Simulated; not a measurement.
ZrO2: band structure with LDA

**What was measured.**

“The Role of Oxygen Vacancies in Phase Transition and the Optical Absorption Properties within Nanocrystalline ZrO2”, 2024, pmc:11173411 quotes, for a bulk crystal of ZrO2: band gap 5.83 eV (direct).

Crystal: ZrO2.

```
CELL_PARAMETERS angstrom
5.14870 0.00000 0.00000
0.00000 5.20230 0.00000
-0.84776 0.00000 5.25516
ATOMIC_POSITIONS crystal
Zr 0.27620 0.46030 0.70900
Zr 0.72380 0.96030 0.79100
Zr 0.72380 0.53970 0.29100
Zr 0.27620 0.03970 0.20900
O 0.06940 0.16850 0.84630
O 0.93060 0.66850 0.65370
O 0.93060 0.83150 0.15370
O 0.06940 0.33150 0.34630
O 0.44900 0.74410 0.97920
O 0.55100 0.24410 0.52080
O 0.55100 0.25590 0.02080
O 0.44900 0.75590 0.47920
```

| Property | Result |
| --- | --- |
| Program | unnamed code |
| Task | band structure |
| Functional | LDA |
| Potentials or basis | JTH PAW LDA |
| Cutoff | 1380 eV |
| Density cutoff | 6900 eV |
| k mesh | 5 × 5 × 5 |
| Occupations | fermi-dirac, width 0.05 eV |
| Spin | no spin polarisation |
| Path | [["G", "Y", "H", "C", "E", "M1", "A", "X", "H1"], ["M", "D", "Z"], ["Y", "D"]] |
| Points for each segment of the path | 10 |

The pressure is -7.3 GPa, the largest force is 0.161 eV/Å and the band gap on the k mesh is 3.57 eV, indirect (least direct gap 3.62 eV). The band gap along the path is 3.55 eV, indirect (least direct gap 3.60 eV).

Forces on the atoms (eV/Å):
```
Zr  -0.026 -0.159 -0.002
Zr   0.026 -0.159  0.002
Zr   0.026  0.159  0.002
Zr  -0.026  0.159 -0.002
O   -0.027 -0.012  0.036
O    0.027 -0.012 -0.036
O    0.027  0.012 -0.036
O   -0.027  0.012  0.036
O    0.102 -0.096 -0.028
O   -0.102 -0.096  0.028
O   -0.102  0.096  0.028
O    0.102  0.096 -0.028
```

Stress tensor (GPa, compression positive):
```
-7.38  0.00 -1.02
 0.00 -6.98  0.00
-1.02  0.00 -7.41
```

Levels at the corners of the path, in eV from the valence-band top:
| point | band 44 | band 45 | band 46 | band 47 | band 48 | band 49 | band 50 | band 51 | band 52 | band 53 |
| --- | --- | --- | --- | --- | --- | --- | --- | --- | --- | --- |
| Γ | -0.84 | -0.60 | -0.51 | -0.22 | 0.00 | 3.90 | 4.28 | 4.55 | 4.83 | 4.93 |
| Y | -1.05 | -0.76 | -0.76 | -0.47 | -0.47 | 4.15 | 4.15 | 4.45 | 4.45 | 5.39 |
| H | -1.09 | -1.02 | -0.74 | -0.64 | -0.34 | 3.68 | 3.84 | 4.75 | 4.82 | 4.95 |
| C | -1.24 | -0.95 | -0.95 | -0.48 | -0.48 | 3.75 | 3.75 | 4.82 | 4.82 | 5.03 |
| E | -1.23 | -1.02 | -1.02 | -0.71 | -0.71 | 3.98 | 3.98 | 4.52 | 4.52 | 4.95 |
| M1 | -1.27 | -1.01 | -1.01 | -0.69 | -0.69 | 3.99 | 3.99 | 4.55 | 4.55 | 4.93 |
| A | -1.38 | -0.94 | -0.94 | -0.57 | -0.57 | 4.19 | 4.19 | 4.53 | 4.53 | 5.34 |
| X | -0.89 | -0.72 | -0.56 | -0.43 | -0.07 | 3.55 | 4.45 | 4.49 | 4.67 | 5.10 |
| H1 | -1.09 | -1.02 | -0.74 | -0.64 | -0.34 | 3.68 | 3.84 | 4.75 | 4.82 | 4.95 |
| M | -1.27 | -1.01 | -1.01 | -0.69 | -0.69 | 3.99 | 3.99 | 4.55 | 4.55 | 4.93 |
| D | -0.91 | -0.90 | -0.90 | -0.65 | -0.65 | 4.27 | 4.27 | 4.42 | 4.42 | 5.11 |
| Z | -1.05 | -0.83 | -0.83 | -0.43 | -0.43 | 4.42 | 4.42 | 4.81 | 4.81 | 5.18 |
| Y | -1.05 | -0.76 | -0.76 | -0.47 | -0.47 | 4.15 | 4.15 | 4.45 | 4.45 | 5.39 |
| D | -0.91 | -0.90 | -0.90 | -0.65 | -0.65 | 4.27 | 4.27 | 4.42 | 4.42 | 5.11 |

It took 90 s on 2 threads of Intel(R) Xeon(R) 6975P-C (Granite Rapids) (shared host), peak memory 4.1 GiB.

Measured direct gap of ZrO2: 5.83 eV (direct; quoted in “The Role of Oxygen Vacancies in Phase Transition and the Optical Absorption Properties within Nanocrystalline ZrO2”, 2024, pmc:11173411). This calculation gives 3.60 eV (-2.23 eV). Spin-orbit coupling on Zr is left out. The value is that of LDA, without temperature or zero-point motion. Semilocal functionals fall short of measured gaps as a rule.
